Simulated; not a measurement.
TiNi:

```
CELL_PARAMETERS angstrom
2.98807 0.00000 0.00000
0.00000 2.98807 0.00000
0.00000 0.00000 2.98807
ATOMIC_POSITIONS crystal
Ni 0.00000 0.00000 0.00000
Ti 0.50000 0.50000 0.50000
```

The cell comes from a database or a generator and needn't be the stable form of this composition.

```yaml
Program: an electronic-structure code
Task: relaxation of cell and atoms
Functional: PBEsol
Potentials_or_basis: all-electron LAPW, scalar-relativistic
Basis_error_allowed: 0.001 eV/atom
k_mesh: 9 × 9 × 9
Occupations: fermi-dirac, width 0.05 eV
Spin: collinear spin, ferromagnetic start
Starting_moments: "[1.0, 1.0] μB"
```

At the start: volume 13.34 Å³/atom.

Task: Where does the relaxation end?

Result: Over 3 steps the energy falls by 2.4 meV/atom and the volume is 13.10 Å³/atom (-1.8 %); space group Pm-3m (No. 221, to 0.05 Å); moment 0.00 μB per cell.

The path:
| step | energy change (eV) | largest force (eV/Å) | volume (Å³) |
| --- | --- | --- | --- |
| 1 | 0.0000 | 0.0000 | 26.68 |
| 2 | -0.0048 | 0.0000 | 26.20 |
| 3 | -0.0048 | 0.0000 | 26.20 |

Final structure:
```
Ni Ti
1.0
     2.97003    0.00000    0.00000
     0.00000    2.97003    0.00000
     0.00000    0.00000    2.97003
Ni Ti
1 1
Direct
  0.00000 0.00000 0.00000
  0.50000 0.50000 0.50000
```

Caveat: the starting moments weren't kept.

Timing: the PBEsol cell relaxation behind this (2 atoms in its input) took 24 s (wall time) on 2 threads of AMD EPYC 7R43 (Zen 3), with a peak memory of 0.49 GiB. The command was `dft run input.yaml --threads 2 --pin off --max-ram 6144MiB --backend cpu --events-out ev --progress --plain --runs-dir out`. The host was shared, and the program was a development build.
